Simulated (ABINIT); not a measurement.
TePd:

```
Te Pd
1.0
     4.15210    0.00000    0.00000
    -2.07605    3.59582    0.00000
     0.00000    0.00000    5.67190
Te Pd
2 2
Direct
  0.66667 0.33333 0.75000
  0.33333 0.66667 0.25000
  0.00000 0.00000 0.50000
  0.00000 0.00000 0.00000
```

* Program: ABINIT 10.8.3 (patched build)
* Task: relaxation of cell and atoms
* Functional: LDA
* Potentials or basis: JTH PAW LDA v2.0
* Cutoff: 599 eV
* k mesh: 7 × 7 × 5
* Occupations: fermi-dirac, width 0.05 eV
* Spin: no spin polarisation

At the start: pressure -2.4 GPa; volume 21.17 Å³/atom.

**Question.** How do energy, volume and symmetry change on relaxing?

**Answer.** Over 5 steps the energy falls by 4.3 meV/atom and the volume is 20.74 Å³/atom (-2.1 %); space group P6_3/mmc (No. 194, to 0.05 Å).

The path:
```
step  energy change (eV)  largest force (eV/Å)  pressure (GPa)  volume (Å³)
   1              0.0000                0.0000           -2.42        84.68
   2             -0.0084                0.0000           -1.57        84.06
   3             -0.0152                0.0000            0.18        82.84
   4             -0.0155                0.0000            0.15        82.86
   5             -0.0172                0.0000            0.00        82.94
```

Final structure:
```cif
data_structure
_symmetry_space_group_name_H-M 'P 1'
_symmetry_Int_Tables_number 1
_cell_length_a 4.1464
_cell_length_b 4.1464
_cell_length_c 5.5705
_cell_angle_alpha 90.000
_cell_angle_beta 90.000
_cell_angle_gamma 120.000
_cell_volume 82.94
loop_
_atom_site_label
_atom_site_type_symbol
_atom_site_fract_x
_atom_site_fract_y
_atom_site_fract_z
_atom_site_occupancy
Te1 Te 0.66667 0.33333 0.75000 1
Te2 Te 0.33333 0.66667 0.25000 1
Pd1 Pd 0.00000 0.00000 0.50000 1
Pd2 Pd 0.00000 0.00000 0.00000 1
```

Cost: the LDA cell relaxation behind this (4 atoms in its input) took 8.2 min on one thread of Arm Neoverse V2. Launch command: `abinit run.abi > log 2>&1`. The host was shared, so the time is rough.
